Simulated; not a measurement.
# TaN: equation of state, part 2 of 2

How stiff is TaN, and at what volume does the pressure vanish? The cell is scaled evenly, atoms carried along, and solved with LAPW, PAW and all-electron datasets made for the crystal.

DFT r²SCAN; a Materials Project cell. «Crystal datasets» are all-electron PAW datasets made for this crystal. The steps go on from the part before.

**7. Volume × 1.02, LAPW**

Input file input.yaml:

```yaml
crystal:
  lattice:
    - [2.9594125613, 0.0, 0.0]
    - [-1.4797062806, 2.5629264584, 0.0]
    - [0.0, 0.0, 2.9093158701]
  atoms:
    - { symbol: Ta, position: [0.0, 0.0, 0.5] }
    - { symbol: "N", position: [0.6666666667, 0.3333333333, 0.0] }
kpoints:
  mp_grid: { grid: [13, 13, 11] }
scf:
  occupations: { method: fermi_dirac, width: 0.05 }
hamiltonian:
  xc: r2scan
  pseudopotentials: { kind: all_electron, lapw: { basis_error: 0.001 } }
output:
  forces: true
  stress: true
  eigenvalues: true
```

The program printed (excerpt; [...] marks lines left out):

```text
LAPW: plane waves up to 9.495 Å⁻¹, error target 1.0e-3 eV per atom; small_component_spin mean_spin; N in spheres of 0.953 Å, 7 of its electrons in bands, Dirac shells []; Ta in spheres of 1.291 Å, 43 of its electrons in bands, Dirac shells []
[...]
Pseudopotentials: kind: all_electron
Pseudopotential: Ta, LAPW, valence charge 43, Koelling and Harmon's equation, gaussian nucleus
Pseudopotential: N, LAPW, valence charge 7, Koelling and Harmon's equation, gaussian nucleus
Functional definition: r2SCAN
[...]
Crystal: 2 atoms, lattice volume = 22.066 Å³
Basis set: ecut = 343.52189197131906 eV, 315 PW (Γ), exchange–correlation at level 3
Bands: 30, of which v1, the nominal top of the filled ones, is band 25 counted from 1 (24 counted from 0)
Symmetry: 12 space group operations
Space group: P-6m2 (ITA 187), of the structure as read, at distance tolerance 2.8e-5 Å
[...]
the basis was enlarged: its passes take 7.9 MiB over the memory plan, 1 of 1 planned eigensolver slots
[...]
SCF iter   9: F=-426109.219817 eV  HF=-426109.219817 eV  |F-HF|=1.28e-9  |Δ(HF+E_count)|=   4.24e-8  Δρ=1.50e-6  dr2=4.38e-10  dr2_τ=1.25e-9  ethr=2.55e-10  ⟨swp⟩=3.0  Hψ=11911  notcnv=0
[...]
SCF converged after 9 iterations
Free energy (F): -426109.219817 eV
[...]
E sigma→0 (E₀):  -426109.219610 eV
Entropy (-TS):   -0.000416 eV (-0.208 meV/atom)
Fermi energy:    24.779748 eV
[...]
--- Forces (eV/Å), atoms counted from 1 ---
  atom   1  Ta    -0.00000000    -0.00000000     0.00000000
  atom   2  N     -0.00000000     0.00000000    -0.00000000
[...]
--- Stress (GPa, compression-positive) ---
       -7.751070      -0.000000      -0.000000
       -0.000000      -7.751070       0.000000
       -0.000000       0.000000      -9.048542
  P = ⅓ Tr σ = -8.1836 GPa (-81.836 kbar)
--- Band table (eV; the first three rows and the last of 126) ---
[...]
```

Wall time 1.7 min (1 thread, shared host).

Read from it: pressure -8.18 GPa; no gap.

**8. Volume × 1.02, PAW**

input.yaml: that of step 7 with these lines changed.

```diff
@@ -14,3 +14,3 @@
   xc: r2scan
-  pseudopotentials: { kind: all_electron, lapw: { basis_error: 0.001 } }
+  pseudopotentials: { kind: paw }
 output:
@@ -19 +19,2 @@
   eigenvalues: true
+  efg: { contact_densities: true }
```

The program printed (excerpt; [...] marks lines left out):

```text
Ta: output.efg is read without spin–orbit coupling, which moves field gradients at and beside such atoms by some per cent and up to a factor of two; PAW files take it under magnetization.noncollinear and magnetization.spin_orbit
[...]
[... 4 set-up lines as earlier in the session ...]
[...]
Crystal: 2 atoms, lattice volume = 22.066 Å³
Basis set: ecut = 500 eV, 575 PW (Γ), exchange–correlation on 96×96×96 points (64 copies of the dense FFT grid, shifted against one another)
Bands: 13, of which v1, the nominal top of the filled ones, is band 9 counted from 1 (8 counted from 0)
[... 2 set-up lines as earlier in the session ...]
[...]
--- Forces (eV/Å), atoms counted from 1 ---
  atom   1  Ta    -0.00000000    -0.00000000     0.00000000
  atom   2  N      0.00000000     0.00000000     0.00000000
[...]
--- Stress (GPa, compression-positive) ---
       -7.925858       0.000000      -0.000000
        0.000000      -7.925858       0.000000
       -0.000000       0.000000      -9.209253
  P = ⅓ Tr σ = -8.3537 GPa (-83.537 kbar)
--- PAW observables at the nuclei: V_zz in 10²¹ V/m², potentials from the cell's mean, atoms counted from 1 ---
  atom   1  Ta V_zz =    +4.575521   η = 0.0000   by run symmetry: allowed
            electrostatic potential = -14500.259252 V   contact ρ = 8150664.338457 e/Å³
  atom   2  N  V_zz =    +0.144513   η = 0.0000   by run symmetry: allowed
            electrostatic potential = -528.668011 V   contact ρ = 1410.733532 e/Å³
--- Band table (eV; the first three rows and the last of 126) ---
  k-point 0: bands = ["-50.7924", "-16.4647", "-16.2121", "-16.2121", "1.0877", "14.9817", "14.9817", "15.4025", "16.5494", "21.9824", "23.2995", "23.2995", "23.7954"]
[...]
```

It took 17 s on 1 thread, shared host.

This run gives: pressure -8.35 GPa; no gap; Vzz Ta1 4.58 (η = 0.00), N2 0.14 (η = 0.00) (10²¹ V/m²).

**9. Volume × 1.06, LAPW**

Input file input.yaml:

```yaml
crystal:
  lattice:
    - [2.997602742, 0.0, 0.0]
    - [-1.498801371, 2.596000125, 0.0]
    - [0.0, 0.0, 2.9468595706]
  atoms:
    - { symbol: Ta, position: [0.0, 0.0, 0.5] }
    - { symbol: "N", position: [0.6666666667, 0.3333333333, 0.0] }
kpoints:
  mp_grid: { grid: [13, 13, 11] }
scf:
  occupations: { method: fermi_dirac, width: 0.05 }
hamiltonian:
  xc: r2scan
  pseudopotentials: { kind: all_electron, lapw: { basis_error: 0.001 } }
output:
  forces: true
  stress: true
  eigenvalues: true
```

The program printed (excerpt; [...] marks lines left out):

```text
LAPW: plane waves up to 9.357 Å⁻¹, error target 1.0e-3 eV per atom; small_component_spin mean_spin; N in spheres of 0.968 Å, 7 of its electrons in bands, Dirac shells []; Ta in spheres of 1.305 Å, 43 of its electrons in bands, Dirac shells []
[...]
[... 4 set-up lines as earlier in the session ...]
[...]
Crystal: 2 atoms, lattice volume = 22.932 Å³
Basis set: ecut = 333.61041576113047 eV, 315 PW (Γ), exchange–correlation at level 3
Bands: 30, of which v1, the nominal top of the filled ones, is band 25 counted from 1 (24 counted from 0)
[... 2 set-up lines as earlier in the session ...]
[...]
the basis was enlarged: its passes take 7.9 MiB over the memory plan, 1 of 1 planned eigensolver slots
[...]
SCF iter   9: F=-426109.143808 eV  HF=-426109.143808 eV  |F-HF|=2.33e-10  |Δ(HF+E_count)|=   4.73e-8  Δρ=1.81e-6  dr2=7.55e-10  dr2_τ=1.22e-9  ethr=3.30e-10  ⟨swp⟩=3.0  Hψ=11893  notcnv=0
[...]
SCF converged after 9 iterations
Free energy (F): -426109.143808 eV
[...]
E sigma→0 (E₀):  -426109.143590 eV
Entropy (-TS):   -0.000436 eV (-0.218 meV/atom)
Fermi energy:    23.758247 eV
[...]
--- Forces (eV/Å), atoms counted from 1 ---
  atom   1  Ta     0.00000000    -0.00000000     0.00000000
  atom   2  N      0.00000000     0.00000000     0.00000000
[...]
--- Stress (GPa, compression-positive) ---
      -18.717119       0.000000       0.000000
        0.000000     -18.717119       0.000000
        0.000000       0.000000     -21.225574
  P = ⅓ Tr σ = -19.5533 GPa (-195.533 kbar)
--- Band table (eV; the first three rows and the last of 126) ---
[...]
```

Run time: 1.7 min. Hardware: 1 thread, shared host.

This run gives: pressure -19.55 GPa; no gap.

**10. Volume × 1.06, PAW**

input.yaml: that of step 9 with these lines changed.

```diff
@@ -14,3 +14,3 @@
   xc: r2scan
-  pseudopotentials: { kind: all_electron, lapw: { basis_error: 0.001 } }
+  pseudopotentials: { kind: paw }
 output:
@@ -19 +19,2 @@
   eigenvalues: true
+  efg: { contact_densities: true }
```

The program printed (excerpt; [...] marks lines left out):

```text
Ta: output.efg is read without spin–orbit coupling, which moves field gradients at and beside such atoms by some per cent and up to a factor of two; PAW files take it under magnetization.noncollinear and magnetization.spin_orbit
[...]
[... 4 set-up lines as earlier in the session ...]
[...]
Crystal: 2 atoms, lattice volume = 22.932 Å³
Basis set: ecut = 500 eV, 611 PW (Γ), exchange–correlation on 96×96×96 points (64 copies of the dense FFT grid, shifted against one another)
Bands: 13, of which v1, the nominal top of the filled ones, is band 9 counted from 1 (8 counted from 0)
[... 2 set-up lines as earlier in the session ...]
[...]
--- Forces (eV/Å), atoms counted from 1 ---
  atom   1  Ta     0.00000000     0.00000000     0.00000000
  atom   2  N      0.00000000     0.00000000     0.00000000
[...]
--- Stress (GPa, compression-positive) ---
      -18.964501       0.000000       0.000000
       -0.000000     -18.964501       0.000000
        0.000000       0.000000     -21.479673
  P = ⅓ Tr σ = -19.8029 GPa (-198.029 kbar)
--- PAW observables at the nuclei: V_zz in 10²¹ V/m², potentials from the cell's mean, atoms counted from 1 ---
  atom   1  Ta V_zz =    +4.987208   η = 0.0000   by run symmetry: allowed
            electrostatic potential = -14498.977152 V   contact ρ = 8150657.359908 e/Å³
  atom   2  N  V_zz =    +0.200475   η = 0.0000   by run symmetry: allowed
            electrostatic potential = -527.587512 V   contact ρ = 1410.900040 e/Å³
--- Band table (eV; the first three rows and the last of 126) ---
  k-point 0: bands = ["-51.7363", "-17.4095", "-17.1745", "-17.1745", "0.5490", "14.3231", "14.3231", "14.7393", "15.7780", "20.8662", "22.2929", "22.2929", "22.7495"]
[...]
```

It took 16 s on 1 thread, shared host.

Read from it: pressure -19.80 GPa; no gap; Vzz Ta1 4.99 (η = 0.00), N2 0.20 (η = 0.00) (10²¹ V/m²).

**11. Volume × 1.06, crystal datasets**

input.yaml: that of step 10 with these lines changed.

```diff
@@ -14,3 +14,3 @@
   xc: r2scan
-  pseudopotentials: { kind: paw }
+  pseudopotentials: { kind: all_electron, datasets: crystal }
 output:
```

The program printed (excerpt; [...] marks lines left out):

```text
[...]
band count auto-derived: 22 (N_el = 32.0; filled up to band 16; 20 by the electrons, moments and atoms)
Ta: output.efg is read without spin–orbit coupling, which moves field gradients at and beside such atoms by some per cent and up to a factor of two; PAW files take it under magnetization.noncollinear and magnetization.spin_orbit
[...]
[... 1 set-up line as earlier in the session ...]
Pseudopotential: Ta, paw, valence charge 27, recommended cutoff 460 eV (normal), Koelling and Harmon's equation, gaussian nucleus
Pseudopotential: N, paw, valence charge 5, recommended cutoff 460 eV (normal), Koelling and Harmon's equation, gaussian nucleus
[... 1 set-up line as earlier in the session ...]
[...]
Crystal: 2 atoms, lattice volume = 22.932 Å³
Basis set: ecut = 460 eV, 527 PW (Γ), exchange–correlation on 90×90×90 points (27 copies of the dense FFT grid, shifted against one another)
[...]
  atom   1  Ta     0.00000000     0.00000000     0.00000000
  atom   2  N      0.00000000     0.00000000     0.00000000
[...]
--- Stress (GPa, compression-positive) ---
      -18.709070      -0.000000       0.000000
        0.000000     -18.709070       0.000000
        0.000000       0.000000     -21.212770
  P = ⅓ Tr σ = -19.5436 GPa (-195.436 kbar)
--- PAW observables at the nuclei: V_zz in 10²¹ V/m², potentials from the cell's mean, atoms counted from 1 ---
  atom   1  Ta V_zz =    +5.190458   η = 0.0000   by run symmetry: allowed
            electrostatic potential = -14499.006226 V   contact ρ = 8134284.127519 e/Å³
  atom   2  N  V_zz =    +0.186104   η = 0.0000   by run symmetry: allowed
            electrostatic potential = -527.986614 V   contact ρ = 1410.957765 e/Å³
--- Band table (eV; the first three rows and the last of 126) ---
  k-point 0: bands = ["-46.8406", "-12.5061", "-12.2785", "-12.2785", "2.8303", "2.8413", "2.8413", "2.8428", "2.8428", "2.8530", "2.9201", "5.4516", "19.2118", "19.2118", "19.6268", "20.6693", "25.7622", "27.1803", "27.1803", "27.6474"]
[...]
```

Run time: 2 min. Hardware: 1 thread, shared host.

In short: pressure -19.54 GPa; no gap; Vzz Ta1 5.19 (η = 0.00), N2 0.19 (η = 0.00) (10²¹ V/m²).

**12. All volumes together**

The rows at scale 1 come from earlier runs of the unscaled cell with the same settings.

```
          method  volume (Å³/atom)  F above the lowest (meV/atom)  pressure (GPa)  Vzz Ta1 (10²¹ V/m²)  Vzz N2 (10²¹ V/m²)
            LAPW            10.173                           40.5           22.98                    –                   –
            LAPW            10.601                            2.8            5.87                    –                   –
            LAPW            10.817                            0.0           -1.53                    –                   –
            LAPW            11.033                            6.6           -8.18                    –                   –
            LAPW            11.466                           44.7          -19.55                    –                   –
             PAW            10.173                           40.5           23.12                 3.47                0.03
             PAW            10.601                            2.7            5.82                 4.07                0.09
             PAW            10.817                            0.0           -1.64                 4.34                0.12
             PAW            11.033                            6.8           -8.35                 4.58                0.14
             PAW            11.466                           45.4          -19.80                 4.99                0.20
crystal datasets            10.173                              –           23.00                 3.89                0.01
crystal datasets            10.817                              –           -1.52                 4.63                0.11
crystal datasets            11.466                              –          -19.54                 5.19                0.19
```

**13. Results**

The summary covers parts 1 to 2.

```
                      quantity           value
     equilibrium volume (LAPW)  10.770 Å³/atom
           bulk modulus (LAPW)         357 GPa
its pressure derivative (LAPW)             4.3
      equilibrium volume (PAW)  10.767 Å³/atom
            bulk modulus (PAW)         361 GPa
 its pressure derivative (PAW)             4.3
```

What this shows: A third-order Birch-Murnaghan fit to the LAPW pressures puts zero pressure at 10.77 Å³/atom, -0.4 % from the given cell, with a bulk modulus of 357 GPa. Shape and positions are held, so a fully relaxed modulus can be lower. PAW's volume lies -0.03 % and its modulus +1.0 % from LAPW's. No thermal or zero-point expansion is included. Spin-orbit coupling is left out, though the cell holds Ta; in elements this heavy it can shift bands and gaps by tenths of an eV.
